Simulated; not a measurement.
Band structure of TiCl₂

```xyz
3
Lattice="3.5610 0.0000 0.0000 -1.7805 3.0839 0.0000 0.0000 0.0000 5.8750" Properties=species:S:1:pos:R:3 pbc="T T T"
Ti    0.0000    0.0000    0.0000
Cl    0.0000    2.0559    1.4688
Cl    1.7805    1.0280    4.4062
```

Atom numbers follow the list: Ti1, Cl2, Cl3.

The geometry is COD entry 9009121, unchecked; take it as a test cell. Its inner coordinates are ideal values, not refined ones.

All numbers below come from an electronic-structure code, DFT, PBE, all-electron LAPW, scalar-relativistic.

The runs use a Γ-centred 12×12×6 k mesh, Fermi–Dirac smearing of 0.05 eV, basis error target 0.5 meV/atom, no spin polarisation.

Points in fractions of the reciprocal vectors of this cell: Γ (0, 0, 0), M (0.5, 0, 0), K (0.333, 0.333, 0), A (0, 0, 0.5), L (0.5, 0, 0.5), H (0.333, 0.333, 0.5). The path joins them by straight lines in the order Γ–M–K–Γ–A–L–H–A–L; legs that retrace an earlier one aren't tabulated. Energies are in eV from the Fermi level.

(1) Metal or insulator at this level of theory?

(2) Tabulate bands 18 to 24, counted from the lowest band of the run, along the path.

Results:

(1) No gap opens: metallic or semimetallic.

(2) 
```json
{"k (1/Å)": "0.00", "point": "Γ", "band 18": "-4.22", "band 19": "-4.21", "band 20": "-4.21", "band 21": "-0.12", "band 22": "-0.12", "band 23": "0.04", "band 24": "1.31"}
{"k (1/Å)": "0.25", "point": "", "band 18": "-4.80", "band 19": "-4.38", "band 20": "-4.27", "band 21": "-0.20", "band 22": "0.05", "band 23": "0.14", "band 24": "1.30"}
{"k (1/Å)": "0.51", "point": "", "band 18": "-5.37", "band 19": "-4.72", "band 20": "-4.59", "band 21": "-0.47", "band 22": "0.41", "band 23": "0.46", "band 24": "1.47"}
{"k (1/Å)": "0.76", "point": "", "band 18": "-5.36", "band 19": "-5.10", "band 20": "-5.03", "band 21": "-0.74", "band 22": "0.72", "band 23": "0.82", "band 24": "1.66"}
{"k (1/Å)": "1.02", "point": "M", "band 18": "-5.58", "band 19": "-5.34", "band 20": "-5.16", "band 21": "-0.84", "band 22": "0.84", "band 23": "0.98", "band 24": "1.74"}
{"k (1/Å)": "1.17", "point": "", "band 18": "-5.57", "band 19": "-5.34", "band 20": "-5.33", "band 21": "-0.69", "band 22": "0.81", "band 23": "0.93", "band 24": "1.67"}
{"k (1/Å)": "1.31", "point": "", "band 18": "-5.74", "band 19": "-5.55", "band 20": "-5.38", "band 21": "-0.34", "band 22": "0.72", "band 23": "0.81", "band 24": "1.54"}
{"k (1/Å)": "1.46", "point": "", "band 18": "-5.73", "band 19": "-5.55", "band 20": "-5.46", "band 21": "0.07", "band 22": "0.62", "band 23": "0.63", "band 24": "1.50"}
{"k (1/Å)": "1.61", "point": "K", "band 18": "-5.62", "band 19": "-5.62", "band 20": "-5.53", "band 21": "0.38", "band 22": "0.49", "band 23": "0.49", "band 24": "1.59"}
{"k (1/Å)": "1.90", "point": "", "band 18": "-5.92", "band 19": "-5.52", "band 20": "-5.14", "band 21": "0.07", "band 22": "0.19", "band 23": "0.89", "band 24": "1.37"}
{"k (1/Å)": "2.19", "point": "", "band 18": "-5.51", "band 19": "-5.05", "band 20": "-4.63", "band 21": "-0.08", "band 22": "-0.05", "band 23": "0.76", "band 24": "1.26"}
{"k (1/Å)": "2.49", "point": "", "band 18": "-4.94", "band 19": "-4.46", "band 20": "-4.29", "band 21": "-0.13", "band 22": "-0.06", "band 23": "0.24", "band 24": "1.30"}
{"k (1/Å)": "2.78", "point": "Γ", "band 18": "-4.22", "band 19": "-4.21", "band 20": "-4.21", "band 21": "-0.12", "band 22": "-0.12", "band 23": "0.04", "band 24": "1.31"}
{"k (1/Å)": "2.92", "point": "", "band 18": "-4.38", "band 19": "-4.23", "band 20": "-4.23", "band 21": "-0.12", "band 22": "-0.12", "band 23": "0.06", "band 24": "1.33"}
{"k (1/Å)": "3.05", "point": "", "band 18": "-4.80", "band 19": "-4.27", "band 20": "-4.27", "band 21": "-0.13", "band 22": "-0.13", "band 23": "0.10", "band 24": "1.38"}
{"k (1/Å)": "3.18", "point": "", "band 18": "-5.30", "band 19": "-4.31", "band 20": "-4.31", "band 21": "-0.13", "band 22": "-0.13", "band 23": "0.12", "band 24": "1.43"}
{"k (1/Å)": "3.32", "point": "A", "band 18": "-5.31", "band 19": "-4.32", "band 20": "-4.32", "band 21": "-0.14", "band 22": "-0.14", "band 23": "0.13", "band 24": "1.45"}
{"k (1/Å)": "3.57", "point": "", "band 18": "-5.01", "band 19": "-4.76", "band 20": "-4.47", "band 21": "-0.22", "band 22": "0.05", "band 23": "0.28", "band 24": "1.23"}
{"k (1/Å)": "3.83", "point": "", "band 18": "-5.36", "band 19": "-4.91", "band 20": "-4.73", "band 21": "-0.48", "band 22": "0.42", "band 23": "0.54", "band 24": "1.27"}
{"k (1/Å)": "4.08", "point": "", "band 18": "-5.46", "band 19": "-4.99", "band 20": "-4.90", "band 21": "-0.74", "band 22": "0.73", "band 23": "0.80", "band 24": "1.53"}
{"k (1/Å)": "4.34", "point": "L", "band 18": "-5.52", "band 19": "-4.97", "band 20": "-4.95", "band 21": "-0.84", "band 22": "0.84", "band 23": "0.97", "band 24": "1.58"}
{"k (1/Å)": "4.48", "point": "", "band 18": "-5.56", "band 19": "-5.09", "band 20": "-5.00", "band 21": "-0.72", "band 22": "0.81", "band 23": "0.93", "band 24": "1.56"}
{"k (1/Å)": "4.63", "point": "", "band 18": "-5.70", "band 19": "-5.28", "band 20": "-5.09", "band 21": "-0.40", "band 22": "0.71", "band 23": "0.81", "band 24": "1.58"}
{"k (1/Å)": "4.78", "point": "", "band 18": "-5.85", "band 19": "-5.29", "band 20": "-5.20", "band 21": "-0.01", "band 22": "0.56", "band 23": "0.62", "band 24": "1.69"}
{"k (1/Å)": "4.92", "point": "H", "band 18": "-5.92", "band 19": "-5.26", "band 20": "-5.26", "band 21": "0.39", "band 22": "0.39", "band 23": "0.43", "band 24": "1.87"}
{"k (1/Å)": "5.22", "point": "", "band 18": "-5.65", "band 19": "-5.30", "band 20": "-5.15", "band 21": "0.05", "band 22": "0.09", "band 23": "0.91", "band 24": "1.56"}
{"k (1/Å)": "5.51", "point": "", "band 18": "-5.36", "band 19": "-5.09", "band 20": "-4.91", "band 21": "-0.14", "band 22": "-0.01", "band 23": "0.79", "band 24": "1.39"}
{"k (1/Å)": "5.81", "point": "", "band 18": "-4.96", "band 19": "-4.86", "band 20": "-4.53", "band 21": "-0.16", "band 22": "-0.03", "band 23": "0.36", "band 24": "1.21"}
{"k (1/Å)": "6.10", "point": "A", "band 18": "-5.31", "band 19": "-4.32", "band 20": "-4.32", "band 21": "-0.14", "band 22": "-0.14", "band 23": "0.13", "band 24": "1.45"}
```

Cost: the run behind this (3 atoms in its input) took 35 s of wall time on one thread (processor not recorded). The program was a development build.
